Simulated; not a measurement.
# Li₇NbO₆: the gap against volume

Li₇NbO₆, R3, a = 5.515 Å, c = 14.577 Å. The structure is a Materials Project entry; whether it is the stable form wasn't checked. The program: r2SCAN, PAW, 500 eV, Γ-centred 6×6×6 mesh on 14 atoms, Gaussian smearing 0.02 eV; no spin polarisation. Shape and atoms are relaxed at each volume; x = ln(V/V0) with V0 = 9.142 Å³/atom. The gap is read at the mesh points alone.

| x | gap y (eV) |
| --- | --- |
| -0.1278 | ? |
| -0.0943 | 4.409 |
| -0.0619 | 4.360 |
| -0.0305 | 4.314 |
| 0.0000 | 4.272 |
| 0.0296 | 4.232 |
| 0.0583 | 4.197 |
| 0.0953 | 4.150 |

Task: Fit a straight line to the other rows, give the volume deformation potential of the gap and its pressure coefficient, and predict the missing gap. B0 = 100.9 GPa.

Result: Means x = -0.0005000, y = 4.2763; Σ(Δx)² = 0.02701, ΣΔxΔy = -0.03682; the slope is their ratio. y = 4.2756 − 1.3630 x. The slope is the deformation potential a = dE_g/d ln V = -1.36 eV, and dE_g/dP = −a/B0 = 13.5 meV/GPa. At x = -0.1278 the fit asked for gives 4.450 eV. The run gave 4.459 eV, so the fit is 0.009 eV too low, 2.9 % of the span of the series, against an rms of 0.003 eV on the fitted rows. The row lies outside the fitted range. With a term in x² added, a fit to the same known rows predicts 4.461 eV, so most of the miss is curvature that the known rows already hold.

Semilocal functionals give gaps under the measured ones; changes of the gap mostly carry over better.

Cost: 8 runs of about 76 core-minutes in all, on Intel Xeon Processor @ 2.50GHz (Skylake/Cascade Lake) (shared hosts).